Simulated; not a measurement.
Input and output of a relaxation of cell and atoms on a 10-atom cell of SrZrO₃ from a materials database (PBEsol). The starting cell comes from a relaxation with PBE.

```yaml
crystal:
  lattice:
    - [-2.9046851444, 2.9046851444, 4.1982663718]
    - [2.9046851444, -2.9046851444, 4.1982663718]
    - [2.9046851444, 2.9046851444, -4.1982663718]
  atoms:
    - { symbol: Sr, position: [0.75, 0.25, 0.5] }
    - { symbol: Sr, position: [0.25, 0.75, 0.5] }
    - { symbol: Zr, position: [0.0, 0.0, 0.0] }
    - { symbol: Zr, position: [0.5, 0.5, 0.0] }
    - { symbol: O, position: [0.1923003352, 0.6923003352, 0.8846006705] }
    - { symbol: O, position: [0.6923003352, 0.8076996648, 0.5] }
    - { symbol: O, position: [0.3076996648, 0.1923003352, 0.5] }
    - { symbol: O, position: [0.8076996648, 0.3076996648, 0.1153993295] }
    - { symbol: O, position: [0.25, 0.25, 0.0] }
    - { symbol: O, position: [0.75, 0.75, 0.0] }
kpoints:
  mp_grid: { grid: [6, 6, 6] }
hamiltonian:
  xc: pbesol
scf:
  occupations: { method: fermi_dirac, width: 0.02 }
relax:
  f_tol: 0.005
  cell: {}
output:
  write_density: true
  write_potential: true
  elf: true
  volumetric_format: npy
```

Some lines of the output have been replaced by numbered gaps.
```
Functional definition: PBEsol
Crystal: 10 atoms, lattice volume = 141.686 Å³
Basis set: ecut = 420 eV, 2751 PW (Γ)
Bands: 50, of which v1, the nominal top of the filled ones, is band 40 counted from 1 (39 counted from 0)
[1]
relax step 1: F+E_penalty+E_count = -18625.00207262 eV  max|allowed force component| = 1.655e-2 eV/Å  Δτ_max = 0.0000 Å  P = -4.978 GPa  Ω = 141.686 Å³
--- Relaxed structure (5 steps of the walk, 5 accepted, 2 SCFs on fresh bases) ---
[2]
```

Task: Give the withheld lines. They hold the relaxed structure, the symmetry found.

Result:
```
[1]
Symmetry: 16 space group operations
Space group: I4/mcm (ITA 140)
[2]
  F+E_penalty+E_count = -18625.07660651 eV   max|allowed force component| = 5.277e-4 eV/Å
  cell:  # Å, volume = 136.9547 Å³
    - [-2.868215, 2.868215, 4.161917]
    - [2.868215, -2.868215, 4.161917]
    - [2.868215, 2.868215, -4.161917]
  atoms:
    - { symbol: Sr, position: [0.750000, 0.250000, 0.500000] }
    - { symbol: Sr, position: [0.250000, 0.750000, 0.500000] }
    - { symbol: Zr, position: [0.000000, 0.000000, 0.000000] }
    - { symbol: Zr, position: [0.500000, 0.500000, 0.000000] }
    - { symbol: O, position: [0.189321, 0.689321, 0.878642] }
    - { symbol: O, position: [0.689321, 0.810679, 0.500000] }
    - { symbol: O, position: [0.310679, 0.189321, 0.500000] }
    - { symbol: O, position: [0.810679, 0.310679, 0.121358] }
    - { symbol: O, position: [0.250000, 0.250000, 0.000000] }
    - { symbol: O, position: [0.750000, 0.750000, 0.000000] }
```
Only the leading digits can be foreseen; the rest is this run's record.

Command: `dft run input.yaml --threads 4 --pin off --max-ram 6451MiB --backend cpu --events-out ev --progress --plain --runs-dir out`. It took 12 s on 4 threads of Intel(R) Xeon(R) 6975P-C (Granite Rapids), on a shared host; peak host memory 0.68 GiB.

The values are computed, spin-unpolarised, and not measurements.

The runs are scalar-relativistic, without spin-orbit coupling.
